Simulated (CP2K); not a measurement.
Runs of CP2K 2026.2 on TaRu. It takes space group Pm-3m (No. 221, cubic). Conventional cell: a = 3.187 Å, b = 3.187 Å, c = 3.187 Å, α = 90.00°, β = 90.00°, γ = 90.00°. Around Ta (site symmetry m-3m) lie 8 Ru at 2.76 Å. Around Ru (site symmetry m-3m) lie 8 Ta at 2.76 Å. 

```tsv
task	level	points a segment of the path (NPOINTS)	bands added on the path	gap on the mesh (eV)	pressure (GPa)
band structure	HLE17	6	6	none	-28.5
band structure	PBEsol	6	6	none	-10.1
single point	PBE	-	-	none	-3.2
single point	HLE16	-	-	none	-49.1
single point	WC	-	-	none	-8.8
single point	AM05	-	-	none	(a)
band structure	LDA	6	6	none	(b)
```

Alike in all rows: potentials or basis POTENTIAL_UZH Ta GTH-PBE-q13, Ru GTH-PBE-q16; TZVP-MOLOPT-PBE-GTH basis; no spin polarisation; cell as given; k mesh 8 × 8 × 8; smearing fermi-dirac 0.05 eV.

Question: Estimate the missing entries.

Answer: (a) -11.1; (b) -13.9.

Caveats: the basis of atomic orbitals isn't converged, which shifts pressures, moduli and gaps; the potentials were made for another functional, which shifts forces and pressure (some runs); spin-orbit coupling is left out, which moves the levels of the heavy elements (some runs); the potentials were made for a functional far from this one (some runs); the cell as given lies far from equilibrium (some runs).

A k mesh can miss the band edges, and the runs leave out spin-orbit coupling on Ru, Ta.

A gap of «none» marks a metal or a gap under the smearing width.

Wall times with 2 atoms in the input: PBE single point, 63 s; WC single point, 63 s; HLE16 single point, 65 s; PBEsol band structure, 66 s; LDA band structure, 68 s; AM05 single point, 69 s; HLE17 band structure, 2.6 min. They ran on one thread of Intel Xeon Platinum 8488C (Sapphire Rapids). The times give a sense of scale, and aren't a controlled comparison. The hosts were shared, so the times are rough.
